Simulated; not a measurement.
SF6 on a (110) slab of CdS (F-43m (No. 216)), 4 planes, outer planes CdS (top) and CdS (bottom), 1 a cell of 48.4 Å², relaxed and still whole (its atoms last):

```xyz
23
Lattice="8.2751 0.0000 0.0000 0.0000 5.8514 0.0000 0.0000 0.0000 27.1367" Properties=species:S:1:pos:R:3 pbc="T T T"
Cd    2.0688    2.9257    8.0000
Cd    6.2063    2.9257    8.0000
S     4.1375    1.4628    8.0000
S     0.0000    1.4628    8.0000
Cd    4.1375    0.0000   10.0688
Cd    0.0000    0.0000   10.0688
S     6.2063    4.3885   10.0688
S     2.0688    4.3885   10.0688
Cd    6.2069    2.9479   12.2277
Cd    2.0684    2.9492   12.2285
S     0.0005    1.4805   12.1435
S     4.1371    1.4826   12.1445
Cd    0.0016   -0.3787   13.7934
Cd    4.1364   -0.3692   13.7972
S     2.0718    4.2693   14.3864
S     6.2029    4.2720   14.3815
S     8.0022    7.4057   17.4013
F     7.6306    8.9417   17.5685
F     8.3778    5.8628   17.2211
F     8.2870    7.6452   15.8389
F     7.7206    7.1575   18.9498
F     6.4802    7.0707   17.0636
F     9.5267    7.7351   17.7246
```

Method: DFT PBE+D3(BJ), scalar-relativistic, plane waves, PAW. Cutoff 420 eV; k points 2×3×1 on the computed 23-atom cell (Γ-centred); Gaussian smearing, width 0.05 eV; no spin polarisation. The cell repeats along c with a dipole correction in the vacuum.

It binds with 0.27 eV a molecule against the clean slab and the free molecule (no zero-point or thermal terms); its shortest contact is F–Cd 2.98 Å. Take first-order desorption with no barrier to adsorption, no reaction on the face and an assumed prefactor of 10^13 s⁻¹.

(1) How long does a molecule stay at 573 K?

(2) Where does its peak lie in a desorption experiment heated at 5 K/s?

(3) Is this physisorption or chemisorption?

The clean reference is an ideal cut relaxed in this small cell. Real faces with dangling bonds reconstruct or are passivated, and a lower clean face would weaken the binding, shorten τ and lower T_p.

Answers

(1) τ = ν⁻¹·exp(E/k_BT) with k_BT = 0.0494 eV: E/k_BT = 5.5, so τ ≈ 2×10^-11 s. At about one hit a site a second (10⁻⁶ mbar) the coverage is near τ × 1 s⁻¹, so a layer needs more than atmospheric pressure.

(2) The peak obeys E/(k_B·T_p²) = (ν/β)·exp(−E/k_BT_p). Solving gives T_p ≈ 106 K (E/k_BT_p = 29.6). An error of 0.1 eV in E moves it by about 39 K, and larger molecules have larger prefactors, which lowers it.

(3) The tightest contact, F–Cd 2.98 Å, is 1.48 times the sum of covalent radii, and deformation and lateral interaction add up to -0.02 eV; under 0.01 e cross the plane between them. This is physisorption.

The reference crystal is the zinc-blende form of CdS, which isn't its usual structure.

Wall times, where recorded: PBE+D3(BJ) cell relaxation (2 atoms), 2.3 s; PBE+D3(BJ) single point (3 runs, 7 to 23 atoms), 5 to 26 s each; PBE+D3(BJ) relaxation (5 runs, 7 to 23 atoms), 11 s to 21 min each. They ran on 4 threads of various AMD EPYC, Arm Neoverse and Intel Xeon processors. Launch command of the longest: `dft run input.yaml --threads 4 --pin off --max-ram 12288MiB --backend cpu --events-out ev --progress --plain --runs-dir out`. Each time covers all that its run computed. The hosts were shared with other jobs. The program was a development build.
